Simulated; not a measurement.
## LaSbTe under changes of volume

One of the cells (31.569 Å³/atom); the others are scaled copies at fixed shape and fractional positions:

```xyz
6
Lattice="4.4099 0.0000 0.0000 0.0000 4.4099 0.0000 0.0000 0.0000 9.7400" Properties=species:S:1:pos:R:3 pbc="T T T"
La    2.2049    0.0000    2.7046
La    0.0000    2.2049    7.0354
Te    2.2049    0.0000    6.1115
Te    0.0000    2.2049    3.6285
Sb    2.2049    2.2049    0.0000
Sb    0.0000    0.0000    0.0000
```

The cell is a database's computed one.

- Program: an electronic-structure code
- Functional: PBE
- Potentials or basis: built-in PAW
- Cutoff: 420 eV (not typed: the program's choice for these potentials)
- k mesh: 6 × 6 × 3
- Occupations: fermi-dirac, width 0.05 eV
- Spin: no spin polarisation

```csv
volume (Å³/atom),energy over the lowest point (meV/atom),pressure (GPa),largest force (eV/Å)
29.675,22.09,4.0,0.084
30.306,9.43,2.5,0.063
30.937,2.25,1.2,0.044
31.569,0.00,0.0,0.026
32.200,2.17,-1.1,0.010
32.832,?,?,?
33.463,18.05,-2.9,0.038
```

Problem. What does the run at 32.832 Å³/atom give?

Solution. Energy over the lowest point 8.32 meV/atom; pressure -2.0 GPa; largest force 0.024 eV/Å.

Worked out: A Birch-Murnaghan fit of order 3 (a polynomial in V^(-2/3)) to the other rows has its minimum at 31.56 Å³/atom with B0 = V·E''(V) = 56 GPa and B' = 4.4 at fixed shape and positions, which overstates the stiffness. It gives 8.33 meV/atom at 32.832 Å³/atom, against the run's 8.32, and -dE/dV = -2.0 GPa, against -2.0.

Energies are extrapolated to zero smearing.

Time and hardware: 7 timed runs behind this (PBE single point; inputs of 6 atoms) took 7.3 to 11 s of wall time each (median 9 s), on 2 threads of Arm Neoverse V1. Launch command: `dft run input.yaml --threads 2 --pin off --max-ram 5120MiB --backend cpu --events-out ev --progress --plain --runs-dir out`. The hosts were shared, and the program was a development build.
